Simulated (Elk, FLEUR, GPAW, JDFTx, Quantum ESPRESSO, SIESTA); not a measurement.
# SiC: 6 runs at one level of theory

```
CELL_PARAMETERS angstrom
0.00000 2.17900 2.17900
2.17900 0.00000 2.17900
2.17900 2.17900 0.00000
ATOMIC_POSITIONS crystal
Si 0.00000 0.00000 0.00000
C 0.75000 0.75000 0.75000
```

Alike in all runs: task equation of state; functional LDA; k mesh 10 × 10 × 10; occupations fermi-dirac, width 0.05 eV; no spin polarisation; no spin-orbit coupling. LDA stands for any of its common fits.

```tsv
program and potentials	plane-wave cutoff (eV)	notes	equilibrium volume (Å³/atom)	bulk modulus (GPa)
SIESTA, files PseudoDojo sr-lda-0.4.1-standard, DZP (energy shift 0.003 Ry)	-	atomic basis	10.25	228.2
JDFTx, PseudoDojo-SR-LDA-0.4.1-standard with smoothed tails	1116	-	10.12	228.2
GPAW, PAW data sets generated for this functional	800	-	10.21	229.8
Elk, all-electron APW+lo, large basis	-	-	10.15	229.2
FLEUR, all-electron, FLAPW	-	-	?	?
Quantum ESPRESSO, PseudoDojo 0.4.1 SR LDA standard	1116	-	10.12	228.2
```

Question: Estimate from the other rows what the run with FLEUR, all-electron, FLAPW gave.

Answer: Equilibrium volume 10.13 Å³/atom; bulk modulus 229.7 GPa. The other rows, which needn't bracket it: equilibrium volume 10.12 to 10.25; bulk modulus 228.2 to 229.8.

Time and hardware: 4 of the runs behind this (inputs of 2 atoms), on Arm Neoverse V1 or Intel Xeon at 2.7 GHz. Of these: LDA equation of state in GPAW, 78 s on one thread. The hosts were shared with other jobs, which can slow a run. The version of Quantum ESPRESSO was 7.5.
